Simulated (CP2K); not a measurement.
Runs of CP2K 2026.2 on AlP. Symmetry: F-43m, No. 216, cubic system. The conventional cell has a = 5.451 Å, b = 5.451 Å, c = 5.451 Å, α = 90.00°, β = 90.00°, γ = 90.00°. P (site symmetry -43m) has 4 Al at 2.36 Å as nearest neighbours. Around Al (site symmetry -43m) lie 4 P at 2.36 Å. 

```csv
level,potentials or basis,smearing,EPS_DEFAULT,NGRIDS,points a segment of the path (NPOINTS),bands added on the path,CUTOFF of the grids,gap on the mesh (eV),pressure (GPa)
PBEsol,"POTENTIAL_UZH P GTH-PBE-q5, Al GTH-PBE-q3; TZVP-MOLOPT-PBE-GTH basis",fermi-dirac 0.05 eV,1.0E-10,5,6,2,450 Ry,1.47,(c)
PBE,"POTENTIAL_UZH P GTH-PBE-q5, Al GTH-PBE-q3; TZVP-MOLOPT-PBE-GTH basis",fermi-dirac 0.05 eV,1.0E-10,4,10,6,450 Ry,(b),2.8
TB-mBJ,"POTENTIAL_UZH P GTH-PBE-q5, Al GTH-PBE-q3; TZVP-MOLOPT-PBE-GTH basis",fermi-dirac 0.01 eV,1.0E-9,5,10,6,675 Ry,(a),-
LDA,"GTH_POTENTIALS P GTH-PADE-q5, Al GTH-PADE-q3; TZVP-MOLOPT-PBE-GTH basis",fermi-dirac 0.05 eV,1.0E-9,4,8,4,450 Ry,1.52,-1.2
r2SCAN,"POTENTIAL_UZH P GTH-SCAN-q5, Al GTH-SCAN-q3; TZVP-MOLOPT-SCAN-GTH basis",fermi-dirac 0.01 eV,1.0E-9,4,10,2,675 Ry,2.02,0.7
```

Alike in all rows: task band structure; no spin polarisation; cell as given; k mesh 8 × 8 × 8.

Q: Fill in the values left out.

A: (a) 2.12; (b) 1.64; (c) 2.3.

Caveats: the basis of atomic orbitals isn't converged, which shifts pressures, moduli and gaps; the potentials were made for another functional, which shifts forces and pressure (some runs); this is a model potential without an energy functional, so only levels have meaning (some runs).

Wall time of the runs with 2 atoms in the input: LDA band structure, 24 s; PBEsol band structure, 31 s; PBE band structure, 32 s; r2SCAN band structure, 47 s; TB-mBJ band structure, 66 s. They ran on 2 threads of Arm Neoverse N1. Launch command: `OMP_NUM_THREADS=2 cp2k.psmp -i alp_bands.inp -o alp_bands.out`. Each time covers all that its run computed. The hosts were shared with other jobs.
